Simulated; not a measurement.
The system is YbSb2.

```xyz
6
Lattice="2.2982 -8.4384 0.0000 2.2982 8.4384 0.0000 0.0000 0.0000 4.3430" Properties=species:S:1:pos:R:3 pbc="T T T"
Yb    2.2982    6.7132    3.2573
Yb    2.2982   -6.7132    1.0858
Sb    2.2982   -4.1060    3.2573
Sb    2.2982    4.1060    1.0858
Sb    2.2982    1.0416    3.2573
Sb    2.2982   -1.0416    1.0858
```

The cell is a database's computed one.

Below is the output of the program for this cell. Logs are shortened: lines on timing, memory, paths and dates and some standing lists are left out, and cuts for length are marked.

```text
Warning: RAYON_NUM_THREADS=2 ignored (pool sized by the plan → 2); use --threads N
Engine: dft, aarch64-unknown-linux-gnu
Pseudopotentials: kind: paw
Pseudopotential: Yb, paw, valence charge 24, recommended cutoff 420 eV (normal), Yb.paw
Pseudopotential: Sb, paw, valence charge 15, recommended cutoff 420 eV (normal), Sb.paw
Functional definition: PBE
  parameter kappa = 0.804
  parameter beta = 0.06672455060314922
  exchange = pbe_x(kappa = kappa, mu = beta*pi^2/3)
  correlation = pbe_c(beta = beta)
Crystal: 6 atoms, lattice volume = 168.452 Å³
Basis set: ecut = 420 eV, 3309 PW (Γ), exchange–correlation on 120×120×60 points (8 copies of the dense FFT grid, shifted against one another)
Bands: 65, of which v1, the nominal top of the filled ones, is band 54 counted from 1 (53 counted from 0)
[... 41 lines left out ...]
  E_ewald      = -13598.937608
  E_smearing   = -0.026643  (= −TS)
  E_closure    = -0.000000  (closes the sum)
  Σ components = -53531.827157   (vs F -53531.827157, Δ=0.00e0)
--- Forces (eV/Å), atoms counted from 1 ---
  atom   1  Yb     0.00000000    -0.12267083     0.00000000
  atom   2  Yb     0.00000000     0.12267083     0.00000000
  atom   3  Sb     0.00000000    -0.17089386     0.00000000
  atom   4  Sb     0.00000000     0.17089386     0.00000000
  atom   5  Sb     0.00000000     0.19940293     0.00000000
  atom   6  Sb     0.00000000    -0.19940293     0.00000000
  max |Σ_I F_I| component: 0.00e0 eV/Å
--- Stress (GPa, compression-positive) ---
       -1.663401       0.000000       0.000000
        0.000000      -0.965901       0.000000
        0.000000       0.000000      -0.769495
  P = ⅓ Tr σ = -1.1329 GPa (-11.329 kbar)
--- Band table (eV; the first three rows and the last of 52) ---
  k-point 0: bands = ["-39.5707", "-39.5693", "-17.2070", "-17.1592", "-17.0886", "-17.0699", "-17.0409", "-17.0388", "-17.0263", "-17.0132", "-17.0107", "-17.0042", "-16.9921", "-16.9427", "-16.9336", "-16.9038", "-16.8976", "-16.8864", "-16.8730", "-16.8668", "-16.8657", "-16.8164", "-11.9767", "-11.9704", "-11.9617", "-11.9198", "-11.9174", "-11.9004", "0.2450", "1.3367", "3.4125", "5.5463", "8.6079", "8.7414", "9.0924", "9.5699", "9.5901", "9.6463", "11.0041", "11.3618", "11.4425", "11.5262", "11.5347", "11.5635", "11.5720", "11.5909", "11.5965", "11.6038", "11.6153", "11.6311", "11.6365", "11.6382", "11.6727", "12.2186", "12.7366", "13.0611", "13.1865", "13.8152", "14.0241", "14.6252", "14.9419", "15.0897", "15.3549", "15.7277", "16.1687"]
  k-point 1: bands = ["-39.5705", "-39.5693", "-17.1983", "-17.1538", "-17.0928", "-17.0598", "-17.0575", "-17.0408", "-17.0309", "-17.0071", "-17.0066", "-16.9933", "-16.9903", "-16.9443", "-16.9383", "-16.9010", "-16.8972", "-16.8886", "-16.8800", "-16.8685", "-16.8674", "-16.8203", "-11.9727", "-11.9670", "-11.9596", "-11.9341", "-11.9149", "-11.9108", "0.4683", "1.5241", "3.4639", "4.9119", "7.6688", "8.8305", "9.4717", "9.5147", "9.6263", "10.0074", "10.6036", "11.2788", "11.4642", "11.5297", "11.5498", "11.5576", "11.5717", "11.5894", "11.5940", "11.6133", "11.6211", "11.6273", "11.6293", "11.6428", "11.6612", "12.2022", "12.4276", "13.1666", "13.2971", "13.7184", "14.3751", "14.5850", "14.6373", "14.9933", "15.3443", "15.7872", "15.9137"]
  k-point 2: bands = ["-39.5700", "-39.5693", "-17.1739", "-17.1394", "-17.1048", "-17.0969", "-17.0412", "-17.0373", "-17.0229", "-17.0013", "-16.9957", "-16.9911", "-16.9724", "-16.9514", "-16.9495", "-16.9259", "-16.8936", "-16.8931", "-16.8759", "-16.8738", "-16.8654", "-16.8315", "-11.9659", "-11.9600", "-11.9558", "-11.9544", "-11.9285", "-11.9198", "1.1199", "2.0666", "3.2213", "3.7441", "6.8160", "8.4243", "9.4412", "9.7496", "10.1826", "10.4903", "10.7369", "10.9158", "11.5091", "11.5255", "11.5324", "11.5452", "11.5756", "11.5890", "11.5966", "11.6055", "11.6071", "11.6265", "11.6276", "11.6553", "11.6841", "11.7823", "12.2190", "12.4861", "12.7300", "13.3761", "13.3989", "14.4827", "14.8021", "15.3372", "15.6795", "16.6913", "17.1373"]
  k-point 51: bands = ["-39.5695", "-39.5695", "-17.1382", "-17.1382", "-17.1209", "-17.1209", "-17.0406", "-17.0406", "-16.9980", "-16.9980", "-16.9750", "-16.9750", "-16.9706", "-16.9706", "-16.9587", "-16.9587", "-16.8852", "-16.8852", "-16.8836", "-16.8836", "-16.8477", "-16.8477", "-11.9672", "-11.9672", "-11.9552", "-11.9552", "-11.9261", "-11.9261", "2.3411", "2.3411", "2.5760", "2.5760", "7.9879", "7.9879", "9.2537", "9.2537", "10.0136", "10.0136", "10.8193", "10.8193", "11.1643", "11.1643", "11.5499", "11.5499", "11.5903", "11.5903", "11.5978", "11.5978", "11.6025", "11.6025", "11.6355", "11.6355", "11.6670", "11.6670", "11.6837", "11.6837", "13.9242", "13.9242", "14.5914", "14.5914", "15.7302", "15.7302", "16.3297", "16.3297", "17.0640"]
```

Question: Write the input and the command behind it.

Answer: Single point with PBE, no spin polarisation. The files as run (others can give the same):

input.yaml
```yaml
crystal:
  lattice:
    - [2.298246, -8.43838, 0.0]
    - [2.298246, 8.43838, 0.0]
    - [0.0, 0.0, 4.34302]
  atoms:
    - { symbol: Yb, position: [0.102224, 0.897776, 0.75] }
    - { symbol: Yb, position: [0.897776, 0.102224, 0.25] }
    - { symbol: Sb, position: [0.743291, 0.256709, 0.75] }
    - { symbol: Sb, position: [0.256709, 0.743291, 0.25] }
    - { symbol: Sb, position: [0.43828, 0.56172, 0.75] }
    - { symbol: Sb, position: [0.56172, 0.43828, 0.25] }
hamiltonian:
  xc: pbe
  pseudopotentials: { kind: paw }
kpoints:
  mp_grid: { grid: [6, 6, 6] }
scf:
  occupations: { method: fermi_dirac, width: 0.05 }
output:
  forces: true
  stress: true
  eigenvalues: true
```

Potentials or basis: built-in PAW.
Run with:
```bash
$ dft run input.yaml --threads 2 --pin off --max-ram 5632MiB --backend cpu --events-out ev --progress --plain --runs-dir out
```

Caveat: without U or exact exchange the f levels are misplaced, which can close gaps and shift moments and volumes.

Run time: the PBE single point behind this (6 atoms in its input) took 16 s of wall time on 2 threads of Arm Neoverse V2, with a peak memory of 0.75 GiB. The host was shared, so the time is rough. The program was a development build.
